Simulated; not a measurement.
Computed properties of Y2CN2O2 (P-3m1)

All numbers come from an electronic-structure code. The values are computed, non-magnetic, and not measurements.

A 7-atom cell of Y2CN2O2 (P-3m1) from a materials database, relaxed with r2SCAN. Space group P-3m1 (No. 164), trigonal; a = 3.707 Å, c = 8.181 Å in the conventional setting, 13.91 Å³ an atom. Y has 4 O at 2.22–2.30 Å and 3 N at 2.56 Å; C has 2 N at 1.23 Å; N has 1 C at 1.23 Å and 3 Y at 2.56 Å; O has 4 Y at 2.22–2.30 Å.

```
Y C N O
1.0
     3.70741    0.00000    0.00000
    -1.85371    3.21071    0.00000
     0.00000    0.00000    8.18120
Y C N O
2 1 2 2
Direct
  0.33333 0.66667 0.67744
  0.66667 0.33333 0.32256
  0.00000 0.00000 0.00000
  0.00000 0.00000 0.14996
  0.00000 0.00000 0.85004
  0.33333 0.66667 0.39673
  0.66667 0.33333 0.60327
```

Relaxed lattice by functional, symmetry kept:
```
functional   k mesh  a (Å)  c (Å)  volume (Å³/atom)
       PBE  12×12×4  3.729  8.210             14.13
    r2SCAN  12×12×4  3.707  8.181             13.91
```

Gaps on the r2SCAN cell, each the least over its mesh and the special points:
```csv
level,k mesh,gap (eV),kind,edges,least direct gap (eV),rough cost
PBE+SOC,12×12×4,4.03,direct,Γ,4.03,2 core-minutes
r2SCAN,12×12×4,4.37,indirect,"(-0.062, 0, 0.089) → Γ",4.38,30 core-seconds
HSE06,6×6×2,5.21,indirect,"(-0.062, 0, 0.089) → Γ",5.21,4 core-minutes
PBE0,6×6×2,5.94,indirect,"(-0.062, 0, 0.089) → Γ",5.95,4 core-minutes
```
Wave cutoffs: 420 eV, 500 eV (r2SCAN).
Points off the special ones are mesh points or PBE's searched band edges, reused at the other levels. PBE's own run along the path (4.05 eV) came before the search for the edges and missed one, so it isn't listed.
Costs come from shared machines and give only the order. The runs had 4 threads of Arm Neoverse V1, with other jobs on the host.

HSE06 gives an indirect gap of 5.207 eV, from k = (-0.062, 0, 0.089) to Γ; the least direct gap is 5.212 eV at Γ. Least and direct gap differ so little that the kind isn't settled.

Direct and least gap lie within 0.04 eV at some levels, so the kind of gap isn't settled.

Only the levels marked +SOC include spin-orbit coupling.

Coordinates of k points refer to the reciprocal vectors of the primitive cell of the runs.

The meshes of the hybrids are coarse, so their gaps aren't converged to the digits shown.
